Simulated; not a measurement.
Crystal: Si2W.

```xyz
3
Lattice="-1.6069 1.6069 3.9150 1.6069 -1.6069 3.9150 1.6069 1.6069 -3.9150" Properties=species:S:1:pos:R:3 pbc="T T T"
W     0.0000    0.0000    0.0000
Si    0.0000    0.0000    5.2092
Si    0.0000    0.0000    2.6207
```

Base run:

- Program: an electronic-structure code
- Functional: r2SCAN
- Potentials or basis: all-electron LAPW, scalar-relativistic
- Cutoff: 218 eV
- Density cutoff: 871 eV
- Basis error allowed: 0.002 eV/atom
- k mesh: 12 × 12 × 12
- Occupations: fermi-dirac, width 0.05 eV
- Spin: no spin polarisation

Its results: pressure -1.3 GPa; largest force 0.024 eV/Å.

Question: After a change of settings the same cell gave: pressure -5.8 GPa; largest force 0.054 eV/Å. Which change was it?
A. functional from r2SCAN to PBEsol; potentials or basis from all-electron LAPW, scalar-relativistic to all-electron PAW datasets made for the crystal
B. functional from r2SCAN to PBE
C. functional from r2SCAN to PBEsol; potentials or basis from all-electron LAPW, scalar-relativistic to all-electron LAPW, inner shells corrected to Dirac's equation
D. functional from r2SCAN to LDA

Answer: D.

Not every run made on this cell is shown here.

Run times: 14 timed runs behind this (inputs of 3 atoms) took 14 to 63 s of wall time each (median 34 s), on 2 threads of various Arm Neoverse and Intel Xeon processors. For example: LDA band structure, 16 s; PBEsol single point, 33 s; PBE band structure, 37 s; PBE single point, 61 s. This isn't a like-for-like benchmark. The hosts were shared, and the program was a development build.
